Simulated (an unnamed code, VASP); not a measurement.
## One calculation of AgCl, two programs

```
CELL_PARAMETERS angstrom
0.00000 2.72448 2.72448
2.72448 0.00000 2.72448
2.72448 2.72448 0.00000
ATOMIC_POSITIONS crystal
Ag 0.50000 0.50000 0.50000
Cl 0.00000 0.00000 0.00000
```

Alike in both runs: functional PBEsol; k mesh 8 × 8 × 8; occupations gaussian, width 0.02 eV; no spin polarisation.

The unnamed code relaxed the structure, and its values are those at the end. VASP's run is a single point on that final structure, the one shown.

|  | VASP | unnamed code |
| --- | --- | --- |
| version | VASP 6.6.1 | unnamed code |
| potentials or method | VASP PAW PBE potentials, release 64 (Ag, Cl) | scalar-relativistic, plane waves, PAW |
| plane-wave cutoff (eV) | 520 | 420 |
| valence electrons in the cell | 18 | 26 |

```csv
,VASP,unnamed code,unnamed code less VASP
gap on the k mesh at the Fermi level (eV),0.72,0.72,+0.003
least direct gap on the mesh (eV),3.22,3.22,+0.002
pressure (GPa),-0.1,0.0,+0.10
```

The two sets of potentials don't hold the same shells in valence.

Caveats: the PAW data sets were made with another functional, which shifts forces and pressure a little (VASP). A k mesh can miss the band edges.

Time and hardware:

|  | unnamed code | VASP |
| --- | --- | --- |
| wall time | 2.1 s | not given |
| run on | 4 threads | 1 core |
| processor | Arm Neoverse V1 | Intel Xeon Platinum 8259CL (Skylake/Cascade Lake) |
| launch command | `dft run input.yaml --threads 4 --pin off --max-ram 9216MiB --backend cpu --events-out ev --progress --plain --runs-dir out` | `mpirun -np 1 vasp_std > vasp.out` |

Each time is that of a single run on a host shared with other jobs, which can slow it. The unnamed code's time covers its whole relaxation, of 4 steps. The unnamed code was a development build. These times show the scale of the cost.
